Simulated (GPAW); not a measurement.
Runs of GPAW 26.7.0 on Se. Symmetry: P3_121, No. 152, trigonal system. Conventional cell: a = 4.366 Å, b = 4.366 Å, c = 4.954 Å, α = 90.00°, β = 90.00°, γ = 120.00°. Se (site symmetry 2) has 2 Se at 2.37 Å as nearest neighbours. 

| task | level | potentials or basis | cell | smearing | band path | band points | eigensolver | optimizer | fmax | gap on the mesh (eV) | pressure (GPa) | relaxed volume (Å³/atom) | largest force (eV/Å) |
| --- | --- | --- | --- | --- | --- | --- | --- | --- | --- | --- | --- | --- | --- |
| band structure | r2SCAN | GPAW PAW data sets (gpaw-data 1.2.1), pw | as given | fermi-dirac 0.05 eV | GMKGALHA,LM,KH | 100 | - | - | - | (a) | (c) | - | 0.05 |
| band structure | BLYP | PAW data sets generated in the run's folder for this functional, pw | as given | fermi-dirac 0.05 eV | GMKGALHA,LM,KH | 100 | davidson | - | - | 1.22 | (b) | - | 0.69 |
| relaxation of cell and atoms | revPBE+D4 | the program's PAW data sets (release 1.2.1) made for this functional, pw | relaxed | fermi-dirac 0.05 eV | - | - | - | BFGS | 0.02 eV/Å | 0.88 | 0.0 | 23.27 | 0.01 |
| relaxation of cell and atoms | revPBE+D3(BJ) | the program's PAW data sets (release 1.2.1) made for this functional, pw | relaxed | fermi-dirac 0.05 eV | - | - | - | BFGS | 0.02 eV/Å | 0.88 | -0.1 | 23.28 | 0.02 |
| single point | PBE | GPAW PAW data sets (gpaw-data 1.2.1), pw | as given | gaussian 0.012 eV | - | - | - | - | - | 1.21 | 2.8 | - | 0.42 |

Alike in all rows: no spin polarisation; k mesh 7 × 7 × 6; cutoff (eV) 600.

Question: Fill in the values left out.

Answer: (a) 1.45; (b) 6.2; (c) 1.3.

Caveats: an odd mesh through Γ misses points on the zone boundary, where band edges often lie (some runs); the mesh misses the band edges, which the band path finds closer together (some runs); the real-space grid changes only in steps as the cell moves (some runs); the volume moved by -15 % from the deposited cell, more than functionals usually miss (some runs); the PAW data sets were made with another functional, which shifts forces and pressure a little (some runs).

A k mesh can miss the band edges, and the runs leave out spin-orbit coupling on Se.

Wall-clock times with 3 atoms in the input: PBE single point, 66 s; BLYP band structure, 2.2 min; r2SCAN band structure, 8.6 min; revPBE+D3(BJ) cell relaxation, 15 min; revPBE+D4 cell relaxation, 15 min. They ran on one thread of Arm Neoverse V1. This isn't a like-for-like benchmark. The hosts were shared with other jobs.
